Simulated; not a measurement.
**KBr across functionals**

```xyz
2
Lattice="0.0000 3.2925 3.2925 3.2925 0.0000 3.2925 3.2925 3.2925 0.0000" Properties=species:S:1:pos:R:3 pbc="T T T"
K     0.0000    0.0000    0.0000
Br    3.2925    3.2925    3.2925
```

Atom numbers follow the list: K1, Br2.

The conventional cell has a = 6.585 Å, b = 6.585 Å, c = 6.585 Å, α = 90.00°, β = 90.00°, γ = 90.00°. K (atom 1) has 6 Br at 3.29 Å as nearest neighbours. Around Br (atom 2) lie 6 K at 3.29 Å.

The cell is COD entry 1010046, as deposited and not checked against the literature; nothing was relaxed. It is an old determination, and later ones may differ.

One fixed cell is solved with several functionals by all-electron LAPW, scalar-relativistically. A positive pressure means that the functional wants a larger cell.

Sampling and basis: a Γ-centred 7×7×7 k mesh, Fermi–Dirac smearing of 0.01 eV, basis error target 0.25 meV/atom, no spin polarisation.

| setting | P (GPa) | gap over the k mesh and a high-symmetry path (eV) | lowest level at Γ above −25 eV, from the valence-band top or, without a gap, the Fermi level (eV) |
| --- | --- | --- | --- |
| PBE | 0.83 | 4.45 | -12.30 |
| LDA | -1.56 | 4.05 | -12.38 |
| PBEsol | -0.24 | 4.30 | -12.32 |
| r²SCAN | 0.17 | 5.10 | -12.73 |

Run times: 4 timed runs behind this (inputs of 2 atoms) took 5.5 to 11 s of wall time each, on one thread of Arm Neoverse V1 (where recorded). Launch command of the longest: `dft run input.yaml --threads 1 --pin off --max-ram 2048MiB --backend cpu --events-out ev --progress --plain --runs-dir out`. Some hosts were shared with other jobs. The program was a development build.
